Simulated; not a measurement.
Relaxing Hf2Cu

All numbers below come from DFT PBEsol, scalar-relativistic, plane waves, PAW. (420 eV cutoff, 12×12×4 k-mesh, Gaussian smearing of 0.10 eV, no spin polarisation)

What was changed: equal strain along all axes, cell held, atoms relaxed: -2.0 %.

Spin–orbit coupling is left out, which can shift energies with elements as heavy as these.

Command:

```bash
dft run input.yaml --threads 1 --pin off --max-ram 1331MiB --backend cpu --events-out ev --progress --plain --runs-dir out
```

Input:

```yaml
crystal:
  lattice:
    - [3.0759531928, 0.0, 0.0]
    - [0.0, 3.0759531928, 0.0]
    - [0.0, 0.0, 10.7870268051]
  atoms:
    - { symbol: Hf, position: [0.0, 0.0, 0.3442261509] }
    - { symbol: Hf, position: [0.5, 0.5, 0.1557738491] }
    - { symbol: Hf, position: [0.5, 0.5, 0.8442261509] }
    - { symbol: Hf, position: [0.0, 0.0, 0.6557738491] }
    - { symbol: Cu, position: [0.0, 0.0, 0.0] }
    - { symbol: Cu, position: [0.5, 0.5, 0.5] }
basis:
  ecutwfc: 420
kpoints:
  mp_grid: { grid: [12, 12, 4] }
hamiltonian:
  xc: pbesol
scf:
  occupations: { method: gaussian, width: 0.1 }
output:
  forces: true
  stress: true
  eigenvalues: true
relax:
  adjacent_minimum: "off"
  f_tol: 0.008
  max_steps: 40
```

F is the free energy.

Steps:

```json
{"step": "1", "F − F(1) (eV)": "0.0000", "largest force component (eV/Å)": "0.077"}
{"step": "2", "F − F(1) (eV)": "0.0053", "largest force component (eV/Å)": "0.241"}
{"step": "3", "F − F(1) (eV)": "-0.0006", "largest force component (eV/Å)": "0.002"}
{"step": "4", "F − F(1) (eV)": "-0.0006", "largest force component (eV/Å)": "0.002"}
```

Relaxed structure:

```cif
data_structure
_symmetry_space_group_name_H-M 'P 1'
_symmetry_Int_Tables_number 1
_cell_length_a 3.0760
_cell_length_b 3.0760
_cell_length_c 10.7870
_cell_angle_alpha 90.000
_cell_angle_beta 90.000
_cell_angle_gamma 90.000
_cell_volume 102.06
loop_
_atom_site_label
_atom_site_type_symbol
_atom_site_fract_x
_atom_site_fract_y
_atom_site_fract_z
_atom_site_occupancy
Hf1 Hf 0.00000 0.00000 0.34458 1
Hf2 Hf 0.50000 0.50000 0.15542 1
Hf3 Hf 0.50000 0.50000 0.84458 1
Hf4 Hf 0.00000 0.00000 0.65542 1
Cu1 Cu 0.00000 0.00000 0.00000 1
Cu2 Cu 0.50000 0.50000 0.50000 1
```

The structure is tetragonal, space group I4/mmm (No. 139). The conventional cell has a = 3.076 Å, b = 3.076 Å, c = 10.787 Å, α = 90.00°, β = 90.00°, γ = 90.00°. Hf (site symmetry 4mm) is surrounded by 4 Cu at 2.75 Å and 8 Hf at 2.98 to 3.08 Å. Around Cu (site symmetry 4/mmm) lie 8 Hf at 2.75 Å and 4 Cu at 3.08 Å.

The run converged. The run took roughly 120 core-seconds.